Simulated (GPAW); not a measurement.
# SiRu (Pm-3m) in GPAW: a series of runs

Runs on SiRu. Level: LDA+U. Tasks: single point.

Program: GPAW 26.7.0. These are calculated values, not measurements. Logs are shortened: lines on timing, memory, paths and dates and some standing lists are left out, and cuts for length are marked. The log counts tension as positive stress, the text compression.

### 1 The crystal as given

The structure is cubic, space group Pm-3m (No. 221). The conventional cell has a = 2.916 Å, b = 2.916 Å, c = 2.916 Å, α = 90.00°, β = 90.00°, γ = 90.00°. Ru (site symmetry m-3m) is surrounded by 8 Si at 2.53 Å. Around Si (site symmetry m-3m) lie 8 Ru at 2.53 Å.

The cell comes from a database or a generator and needn't be the stable form of this composition.

### 2 Single point, LDA+U

The input, run.py:

```python
from ase.dft.bandgap import bandgap
from ase.io import read, write
from ase.units import GPa
from gpaw import GPAW, PW, setup_paths

setup_paths.insert(0, '.')

atoms = read('SiRu.cif')

calc = GPAW(mode=PW(400),
            xc='LDA',
            kpts={'size': (7, 7, 7), 'gamma': True},
            occupations={'name': 'fermi-dirac', 'width': 0.05},
            setups={'Ru': ':d,6.0'},
            nbands=20,
            maxiter=120,
            txt='gpaw.txt')
atoms.calc = calc
energy = atoms.get_potential_energy()
forces = atoms.get_forces()
stress = atoms.get_stress()
calc.write('gs.gpw')
write('result.traj', atoms)
print(f'Energy: {energy:.6f} eV')
print('Forces (eV/A):')
print(forces.round(4))
print('Stress (GPa):', (stress / GPa).round(3))
print('Fermi level:', round(calc.get_fermi_level(), 4), 'eV')
print(f'Gap: {bandgap(calc)[0]:.4f} eV, direct: {bandgap(calc, direct=True)[0]:.4f} eV')
```

The input, SiRu.cif:

```cif
data_SiRu
_cell_length_a 2.91612407
_cell_length_b 2.91612407
_cell_length_c 2.91612407
_cell_angle_alpha 90.00000000
_cell_angle_beta 90.00000000
_cell_angle_gamma 90.00000000
_space_group_name_H-M_alt 'Pm-3m'
_space_group_name_Hall '-P 4 2 3'
_space_group_IT_number 221
loop_
_space_group_symop_operation_xyz
'x,y,z'
'-x,-y,-z'
'-y,x,z'
'y,-x,-z'
'-x,-y,z'
'x,y,-z'
'y,-x,z'
'-y,x,-z'
'x,-y,-z'
'-x,y,z'
'-y,-x,-z'
'y,x,z'
'-x,y,-z'
'x,-y,z'
'y,x,-z'
'-y,-x,z'
'z,x,y'
'-z,-x,-y'
'z,-y,x'
'-z,y,-x'
'z,-x,-y'
'-z,x,y'
'z,y,-x'
'-z,-y,x'
'-z,x,-y'
'z,-x,y'
'-z,-y,-x'
'z,y,x'
'-z,-x,y'
'z,x,-y'
'-z,y,x'
'z,-y,-x'
'y,z,x'
'-y,-z,-x'
'x,z,-y'
'-x,-z,y'
'-y,z,-x'
'y,-z,x'
'-x,z,y'
'x,-z,-y'
'-y,-z,x'
'y,z,-x'
'-x,-z,-y'
'x,z,y'
'y,-z,-x'
'-y,z,x'
'x,-z,y'
'-x,z,-y'
loop_
_atom_site_label
_atom_site_type_symbol
_atom_site_symmetry_multiplicity
_atom_site_Wyckoff_symbol
_atom_site_fract_x
_atom_site_fract_y
_atom_site_fract_z
_atom_site_occupancy
Ru1 Ru 1 a 0.0000000000 0.0000000000 0.0000000000 1
Si1 Si 1 b 0.5000000000 0.5000000000 0.5000000000 1
```

Potentials or basis: PAW data sets generated in the run's folder for this functional, pw.

Run with:

```
$ gpaw-setup -f LDA Ru Si
$ OMP_NUM_THREADS=1 python run.py
```

gpaw.txt:

```text
__  _  _
 | _ |_)|_||  |
 |__||  | ||/\| - 26.7.0

Input parameters:
  mode=PW(ecut=400.0),
  kpts=MonkhorstPack(size=(7, 7, 7), gamma=True),
  maxiter=120,
  nbands=20,
  occupations=Occupations(name='fermi-dirac', width=0.05),
  setups={'Ru': ':d,6.0'},
  xc=XC(name='LDA')

Diagonalizing LCAO Hamiltonian
Converting LCAO to pw mode
   .------.
  /|      |
 * |      |
 | | Si   |
 | .------.
 |/      /
 Ru-----*

Atoms  # Å, Bohr magnetons
|   | symbol |        x |        y |        z |    initial magnetic moments |
|---|--------|----------|----------|----------|-----------------------------|
| 0 |     Ru | 0.000000 | 0.000000 | 0.000000 | ( 0.0000,  0.0000,  0.0000) |
| 1 |     Si | 1.458062 | 1.458062 | 1.458062 | ( 0.0000,  0.0000,  0.0000) |

Unit cell  # Å
| periodic |        x |        y |        z |  lengths |    angles |
|----------|----------|----------|----------|----------|-----------|
|      yes | 2.916124 | 0.000000 | 0.000000 | 2.916124 | 90.000000 |
|      yes | 0.000000 | 2.916124 | 0.000000 | 2.916124 | 90.000000 |
|      yes | 0.000000 | 0.000000 | 2.916124 | 2.916124 | 90.000000 |

Number of symmetries: 48
Symmetry operations  # r_c * U_cc + t_c -> r_c
|    | kind |            matrix            |
|----|------|------------------------------|
|  0 |  E   |  1, 0, 0,  0, 1, 0,  0, 0, 1 |
|  1 |  σ   |  1, 0, 0,  0, 1, 0,  0, 0,-1 |
|  2 |  σ   |  1, 0, 0,  0, 0, 1,  0, 1, 0 |
|  3 |  C4  |  1, 0, 0,  0, 0, 1,  0,-1, 0 |
|  4 |  C4  |  1, 0, 0,  0, 0,-1,  0, 1, 0 |
|  5 |  σ   |  1, 0, 0,  0, 0,-1,  0,-1, 0 |
|  6 |  σ   |  1, 0, 0,  0,-1, 0,  0, 0, 1 |
|  7 |  C2  |  1, 0, 0,  0,-1, 0,  0, 0,-1 |
|  8 |  σ   |  0, 1, 0,  1, 0, 0,  0, 0, 1 |
|  9 |  C2  |  0, 1, 0,  1, 0, 0,  0, 0,-1 |
| 10 |  C3  |  0, 1, 0,  0, 0, 1,  1, 0, 0 |
| 11 |  S6  |  0, 1, 0,  0, 0, 1, -1, 0, 0 |
| 12 |  S6  |  0, 1, 0,  0, 0,-1,  1, 0, 0 |
| 13 |  C3  |  0, 1, 0,  0, 0,-1, -1, 0, 0 |
| 14 |  C4  |  0, 1, 0, -1, 0, 0,  0, 0, 1 |
| 15 |  S4  |  0, 1, 0, -1, 0, 0,  0, 0,-1 |
| 16 |  C3  |  0, 0, 1,  1, 0, 0,  0, 1, 0 |
| 17 |  S6  |  0, 0, 1,  1, 0, 0,  0,-1, 0 |
| 18 |  σ   |  0, 0, 1,  0, 1, 0,  1, 0, 0 |
| 19 |  C4  |  0, 0, 1,  0, 1, 0, -1, 0, 0 |
| 20 |  C2  |  0, 0, 1,  0,-1, 0,  1, 0, 0 |
| 21 |  S4  |  0, 0, 1,  0,-1, 0, -1, 0, 0 |
| 22 |  S6  |  0, 0, 1, -1, 0, 0,  0, 1, 0 |
| 23 |  C3  |  0, 0, 1, -1, 0, 0,  0,-1, 0 |
| 24 |  S6  |  0, 0,-1,  1, 0, 0,  0, 1, 0 |
| 25 |  C3  |  0, 0,-1,  1, 0, 0,  0,-1, 0 |
| 26 |  C4  |  0, 0,-1,  0, 1, 0,  1, 0, 0 |
| 27 |  σ   |  0, 0,-1,  0, 1, 0, -1, 0, 0 |
| 28 |  S4  |  0, 0,-1,  0,-1, 0,  1, 0, 0 |
| 29 |  C2  |  0, 0,-1,  0,-1, 0, -1, 0, 0 |
| 30 |  C3  |  0, 0,-1, -1, 0, 0,  0, 1, 0 |
| 31 |  S6  |  0, 0,-1, -1, 0, 0,  0,-1, 0 |
| 32 |  C4  |  0,-1, 0,  1, 0, 0,  0, 0, 1 |
| 33 |  S4  |  0,-1, 0,  1, 0, 0,  0, 0,-1 |
| 34 |  S6  |  0,-1, 0,  0, 0, 1,  1, 0, 0 |
| 35 |  C3  |  0,-1, 0,  0, 0, 1, -1, 0, 0 |
| 36 |  C3  |  0,-1, 0,  0, 0,-1,  1, 0, 0 |
| 37 |  S6  |  0,-1, 0,  0, 0,-1, -1, 0, 0 |
| 38 |  σ   |  0,-1, 0, -1, 0, 0,  0, 0, 1 |
| 39 |  C2  |  0,-1, 0, -1, 0, 0,  0, 0,-1 |
| 40 |  σ   | -1, 0, 0,  0, 1, 0,  0, 0, 1 |
| 41 |  C2  | -1, 0, 0,  0, 1, 0,  0, 0,-1 |
| 42 |  C2  | -1, 0, 0,  0, 0, 1,  0, 1, 0 |
| 43 |  S4  | -1, 0, 0,  0, 0, 1,  0,-1, 0 |
| 44 |  S4  | -1, 0, 0,  0, 0,-1,  0, 1, 0 |
| 45 |  C2  | -1, 0, 0,  0, 0,-1,  0,-1, 0 |
| 46 |  C2  | -1, 0, 0,  0,-1, 0,  0, 0, 1 |
| 47 |  i   | -1, 0, 0,  0,-1, 0,  0, 0,-1 |

BZ-sampling:
  Number of BZ points: 343
  Number of IBZ points: 20

  Monkhorst-Pack size: [7, 7, 7]
  Monkhorst-Pack shift: [0, 0, 0]

K-points  # in reciprocal-cell coordinates
|     |                                coordinates |     weight |
|-----|--------------------------------------------|------------|
|   0 | (  0.00000000,   0.00000000,   0.00000000) | 0.00291545 |
|   1 | (  0.14285714,   0.00000000,   0.00000000) | 0.01749271 |
|   2 | (  0.14285714,   0.14285714,   0.00000000) | 0.03498542 |
|   3 | (  0.14285714,   0.14285714,   0.14285714) | 0.02332362 |
|   4 | (  0.28571429,   0.00000000,   0.00000000) | 0.01749271 |
|   5 | (  0.28571429,   0.14285714,   0.00000000) | 0.06997085 |
|   6 | (  0.28571429,   0.14285714,   0.14285714) | 0.06997085 |
|   7 | (  0.28571429,   0.28571429,   0.00000000) | 0.03498542 |
|   8 | (  0.28571429,   0.28571429,   0.14285714) | 0.06997085 |
|   9 | (  0.28571429,   0.28571429,   0.28571429) | 0.02332362 |
| ... |                                            |            |
|  19 | (  0.42857143,   0.42857143,   0.42857143) | 0.02332362 |

Plane wave coefficients: 461
Cutoff: 400.0 eV

Spin-components: 1 (collinear spins)
Bands:           20
Projectors:      11
Spin-degeneracy: 2
Datatype:        complex128

Parallelization:
  kpt:    1
  domain: 1
  band:   1

Density:
  Valence electrons: 20.0
  Components: 1
  Grid points: [14 14 14]
  Charge: 0.0  # |e|

Potential:
  Grid points: [14 14 14]

species:
  Ru:
    name:    Ruthenium
    Z:       44.0
    valence: 16
    core:    28
    charge:  0.0  # [|e|]
    Hubbard: {U: 6.0,  # eV
              l: 2,
              scale: True}
    compensation charges:
      type: gauss
      rc: 0.39  # [Å]
      lmax: 2
    cutoffs:
      filter: 2.16  # [Å]
      core: 1.30  # [Å]
    projectors
    | kind |    occ | energy [eV] | rcut [Å] |
    |------|--------|-------------|----------|
    |   4s |  2.000 |     -76.385 |    1.281 |
    |   5s |  1.000 |      -4.507 |    1.281 |
    |   4p |  6.000 |     -46.536 |    1.286 |
    |   5p |  0.000 |      -1.033 |    1.286 |
    |   4d |  7.000 |      -5.402 |    1.254 |
    |    d |        |      21.810 |    1.254 |

    Using partial waves for Ru as LCAO basis

  Si:
    name:    Silicon
    Z:       14.0
    valence: 4
    core:    10
    charge:  0.0  # [|e|]
    compensation charges:
      type: gauss
      rc: 0.33  # [Å]
      lmax: 2
    cutoffs:
      filter: 1.86  # [Å]
      core: 2.06  # [Å]
    projectors
    | kind |    occ | energy [eV] | rcut [Å] |
    |------|--------|-------------|----------|
    |   3s |  2.000 |     -10.878 |    1.058 |
    |   3p |  2.000 |      -4.162 |    1.058 |
    |    s |        |      16.334 |    1.058 |
    |    p |        |      23.049 |    1.058 |
    |    d |        |       0.000 |    1.058 |

    Using partial waves for Si as LCAO basis

Reference energy: -130982.128147  # eV

eigensolver:
  PPCG
  Converge bands: occupied
  niter=2

density mixing:
  MSR1-Mixer
  Pratt-step length: 0.05
  Maximum mixing coefficient: 0.75
  Old densities: 10
  SVD Regularization: 0.005
  Good broyden scale: 1.0
  Trust region scale: 1.0
  Backstep threshold: 4.0
  History deletion threshold: 6.0
  Fourier metric: weight=20.0, sigma=0.015

occupation numbers:
  Fermi-Dirac:
    width: 0.0500  # eV

poisson solver:
  ecut: 3200.0  # eV

xc functional:
  name: None

convergence criteria:
- Maximum [total energy] change in last 3 cyles: 0.0005 eV / valence electron
- Maximum integral of absolute [dens]ity change: 0.0001 electrons / valence electron
- Maximum integral of absolute [eigenst]ate change: 4e-08 eV^2 / valence electron
maximum number of iterations: 120

SCF iterations
|iter     | |      energy | eigst |  dens |
|---------|-|-------------|-------|-------|
|iter:   1| |  -12.544445 | +0.30 |       |
|iter:   2| |  -12.492452 | -2.76 | -1.24 |
|iter:   3| |  -12.474592 | -2.26 | -1.29 |
|iter:   4| |  -12.556053 | -3.26 | -1.74 |
|iter:   5| |  -12.620376 | -3.36 | -1.99 |
|iter:   6| |  -12.647693 | -4.07 | -2.52 |
|iter:   7| |  -12.649472 | -5.47 | -2.97 |
|iter:   8| |  -12.649813c| -5.26 | -3.15 |
|iter:   9| |  -12.649815c| -6.98 | -3.71 |
|iter:  10| |  -12.649816c| -7.76c| -4.11c|

Converged in 10 steps
Energy contributions relative to reference atoms: (reference = -130982.128147)

Energy contributions:
  Kinetic:          18.082897
  Coulomb:         -15.556882
  Zero:             -0.614752
  External:          0.000000
  Xc:              -14.558100
  Entropy:          -0.005958
  Spinorbit:         0.000000
  ----------------------------
  Free energy:     -12.652795
  Extrapolated:    -12.649816

dipole moment: (-10.067088, -10.067088, -10.067088)  # |e|*Ang

Fermi level: 12.643
Eigenvalues  # (at kpt = [0.000, 0.000, 0.000])
| band index |      eig [eV] | occ [0-2] |
|------------|---------------|-----------|
|          0 |       -58.563 |     2.000 |
|        ... |               |           |
|          2 |       -28.673 |     2.000 |
|          3 |       -28.673 |     2.000 |
|          4 |        -0.218 |     2.000 |
|          5 |         8.032 |     2.000 |
|          6 |         8.032 |     2.000 |
|          7 |        10.508 |     2.000 |
[... 8 lines left out ...]
|         16 |        31.961 |     0.000 |
|         17 |        31.962 |     0.000 |
|        ... |               |           |
|         19 |        32.502 |     0.000 |

No gap
No difference between direct/indirect transitions

Forces  # eV/Ang
|        x |       y |        z |
|----------|---------|----------|
| -0.00000 | 0.00000 |  0.00000 |  # Ru   0
| -0.00000 | 0.00000 | -0.00000 |  # Si   1

Stress tensor  # eV/Ang^3
|         x |         y |        z |
|-----------|-----------|----------|
|  0.098485 | -0.000000 | 0.000000 |
| -0.000000 |  0.098485 | 0.000000 |
|  0.000000 |  0.000000 | 0.098485 |

# Writing to gs.gpw (mode='')
```

It took 8.7 s on 1 thread of Arm Neoverse V1, shared host; peak memory 0.13 GiB.

The run converged, but some of its settings lie outside the range that counts as converged, so its numbers aren't taken as properties of the crystal.

What came out:

| Quantity | Value |
| --- | --- |
| Free energy | -12.6528 eV |
| Pressure | -15.8 GPa |
| Band gap on the k mesh | none (metal or under the smearing width) |

Caveat: the cutoff is short for stress and forces, so pressures can be off by a GPa or more; U without spin polarisation on a metal has little footing; the U is typed as a test and isn't derived for this compound.

### 3 Single point, LDA+U

run.py: that of step 2 with these lines changed.

```diff
@@ -1,11 +1,17 @@
 from ase.dft.bandgap import bandgap
-from ase.io import read, write
+from ase.io import write
+from ase.spacegroup import crystal
 from ase.units import GPa
-from gpaw import GPAW, PW, setup_paths
+from gpaw import GPAW, PW
 
-setup_paths.insert(0, '.')
+# Ru 1a
+# Si 1b
+atoms = crystal(['Ru', 'Si'],
+                basis=[[0.0, 0.0, 0.0],
+                       [0.5, 0.5, 0.5]],
+                spacegroup=221, setting=1,  # Pm-3m
+                cellpar=[2.91612407, 2.91612407, 2.91612407, 90.0, 90.0, 90.0],
+                primitive_cell=True)
 
-atoms = read('SiRu.cif')
-
-calc = GPAW(mode=PW(400),
+calc = GPAW(mode=PW(450),
             xc='LDA',
@@ -13,3 +19,3 @@
             occupations={'name': 'fermi-dirac', 'width': 0.05},
-            setups={'Ru': ':d,6.0'},
+            setups={'Ru': ':d,5.0'},
             nbands=20,
```

Potentials or basis: the program's PAW data sets (release 1.2.1) made for this functional, pw.

Run with:

```
$ OMP_NUM_THREADS=1 python run.py
```

Wall time 6.1 s (1 thread of Arm Neoverse V1, shared host); peak memory 0.13 GiB.

It converged, with:

| Property | Result |
| --- | --- |
| Free energy | -13.5668 eV |
| Pressure | -13.2 GPa |
| Band gap on the k mesh | none (metal or under the smearing width) |

Levels at points of the mesh, in eV from the Fermi level:
```tsv
k point	band 7	band 8	band 9	band 10	band 11	band 12	band 13	band 14
(0.00, 0.00, 0.00)	-4.71	-1.81	-1.81	-1.81	2.87	2.87	2.87	9.75
```

Caveat: the cutoff is short for stress and forces, so pressures can be off by a GPa or more; U without spin polarisation on a metal has little footing; the U is typed as a test and isn't derived for this compound.
